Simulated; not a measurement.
Runs of the program on MgS. The structure is cubic, space group F-43m (No. 216). The conventional cell has a = 5.666 Å, b = 5.666 Å, c = 5.666 Å, α = 90.00°, β = 90.00°, γ = 90.00°. S (site symmetry -43m) has 4 Mg at 2.45 Å as nearest neighbours. Around Mg (site symmetry -43m) lie 4 S at 2.45 Å. The cell comes from a database or a generator and needn't be the stable form of this composition.

```csv
task,level,potentials or basis,cell,k mesh,cutoff (eV),smearing,basis error allowed,gap on the mesh (eV),pressure (GPa)
single point,PBEsol,"all-electron LAPW, scalar-relativistic",as given,5 × 5 × 5,208,fermi-dirac 0.03 eV,0.001 eV/atom,3.28,(b)
single point,PBE0,all-electron PAW datasets made for the crystal,as given,6 × 6 × 6,250,fermi-dirac 0.05 eV,-,5.19,-
relaxation of cell and atoms,r2SCAN,"all-electron LAPW, scalar-relativistic",relaxed,8 × 8 × 8,-,fermi-dirac 0.05 eV,0.001 eV/atom,4.14,0.0
dielectric tensor,PBEsol,all-electron PAW datasets made for the crystal,as given,8 × 8 × 8,220,fixed,-,3.28,-
single point,r2SCAN+D4,"all-electron LAPW, scalar-relativistic",as given,8 × 8 × 8,208,fermi-dirac 0.05 eV,0.001 eV/atom,4.13,(a)
band structure,r2SCAN,"all-electron LAPW, scalar-relativistic",as given,8 × 8 × 8,208,fermi-dirac 0.05 eV,0.001 eV/atom,4.13,-0.1
single point,PBEsol,all-electron PAW datasets made for the crystal,as given,6 × 6 × 6,200,fermi-dirac 0.05 eV,-,3.28,-0.5
```

Alike in all rows: no spin polarisation.

**Question.** Fill in the values left out.

**Answer.** (a) -0.7; (b) -0.4.

Caveats: an odd mesh through Γ misses points on the zone boundary, where band edges often lie (some runs).

Not every run made on this cell is shown here.

Timing: 7 timed runs behind this (inputs of 2 atoms) took 2.6 s to 2.2 min of wall time each (median 9.9 s), on 1 to 2 threads of various AMD EPYC, Arm Neoverse and Intel Xeon processors. Of these: PBEsol single point (2 runs), 2.6 to 3.7 s each on 1 to 2 threads; r2SCAN+D4 single point, 6.2 s on one thread; r2SCAN cell relaxation, 22 s on one thread; PBE0 single point, 2.2 min on one thread. Each time covers all that its run computed. The hosts were shared, so the times are rough. The program was a development build.
